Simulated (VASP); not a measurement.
Input of a VASP 6.6.1 run:

INCAR

```
SYSTEM = SrFeO2
PREC = Accurate ; ENCUT = 520
EDIFF = 1E-7 ; ISMEAR = -1
SIGMA = 0.05 ; LREAL = .False.
LASPH = .True. ; NELM = 100
ALGO = Normal ; ISIF = 2
LWAVE = .False. ; LCHARG = .False.
ISPIN = 2 ; MAGMOM = 0 3 0 0
LORBIT = 11 ; LMAXMIX = 4
GGA = PE ; NBANDS = 27
```

Contents of KPOINTS:

```
Automatic mesh
0
Gamma
  7 7 8
  0 0 0
```

Contents of POSCAR:

```
SrFeO2
1.0
    3.9910700000      0.0000000000      0.0000000000
    0.0000000000      3.9910700000      0.0000000000
    0.0000000000      0.0000000000      3.4748100000
Sr Fe O
1 1 2
Direct
    0.4943600000      0.4995340000      0.5112470000
   -0.0123390000      0.0017040000     -0.0076650000
    0.0200060000      0.5002900000     -0.0152240000
    0.5031040000     -0.0051460000     -0.0028730000
```

Potentials or basis: VASP PAW PBE potentials, release 64 (Sr_sv, Fe, O).

Run with:

```console
$ cat potpaw_PBE.64/Sr_sv/POTCAR potpaw_PBE.64/Fe/POTCAR potpaw_PBE.64/O/POTCAR > POTCAR
$ mpirun -np 1 vasp_std > vasp.out
```

(1) What does it give for the band gap on the k mesh?

(2) Estimate the site moments.

(3) What does it give for the pressure?

(4) Estimate the net moment.

## Answers

(1) none (metal or under the smearing width).

(2) Sr -0.02; Fe +3.08; O +0.13, +0.14 μB.

(3) -2.1 GPa.

(4) 3.35 μB per cell.

Caveat: a cell with one magnetic atom can't hold antiferromagnetic order, which such compounds often take; semilocal functionals often make such compounds metallic where correlation or magnetic order opens a gap, which also shifts bond lengths.

Time and hardware: the PBE single point behind this (4 atoms in its input) took 11 min (wall time) on one MPI rank of Intel Xeon Platinum 8488C (Sapphire Rapids). The host was shared with other jobs.
